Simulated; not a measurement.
## LiAg: stiffness from a series of strains

```
CELL_PARAMETERS angstrom
3.16800 0.00000 0.00000
0.00000 3.16800 0.00000
0.00000 0.00000 3.16800
ATOMIC_POSITIONS crystal
Li 0.00000 0.00000 0.00000
Ag 0.50000 0.50000 0.50000
```

Atoms are numbered in the order listed.

The cell comes from COD entry 9008815, which wasn't checked; take it as a given geometry.

All numbers below come from DFT, LDA, all-electron LAPW, scalar-relativistic.

Sampling and basis: a Γ-centred 13×13×13 k mesh, Fermi–Dirac smearing of 0.05 eV, basis error target 0.5 meV/atom, no spin polarisation.

The strain is applied along the Cartesian axes of the cell as listed (the other components stay zero). Fractional coordinates are held (clamped ions).

σ is the change of stress from the unstrained cell, whose pressure is -5.16 GPa (positive in compression); in σ tension is positive, so slopes are stress–strain coefficients at that pressure. In a metal the k mesh adds noise.

Only quantities that a quadratic follows smoothly over the whole series are listed; rougher ones are left out.

| εxx = εyy | σzz (GPa) | σxx (GPa) |
| --- | --- | --- |
| -0.0200 | -1.35 | -1.55 |
| 0.0000 | 0.00 | 0.00 |
| 0.0100 | 0.56 | 0.63 |
| 0.0200 | 1.05 | 1.18 |

(1) Fit the series and read off the stiffness at zero strain.

(2) One run, at εxx = εyy = -0.0100, is withheld. Predict its row.

Results:

(1) Least-squares fits y = p0 + p1 x + p2 x² to the rows give σzz (GPa): p1 = 60, p2 = -370; σxx (GPa): p1 = 68.2, p2 = -460. So 2 C12 = 60 GPa and C11 + C12 = 68 GPa.

(2) The fits give -0.64, -0.73; the run gave -0.63, -0.73.

Time and hardware: 5 timed runs behind this (inputs of 2 atoms) took 18 to 24 s of wall time each (median 24 s), on one thread of Arm Neoverse V2. Launch command: `dft run input.yaml --threads 1 --pin off --max-ram 3072MiB --backend cpu --events-out ev --progress --plain --runs-dir out`. The hosts were shared, so the times are rough. The program was a development build.
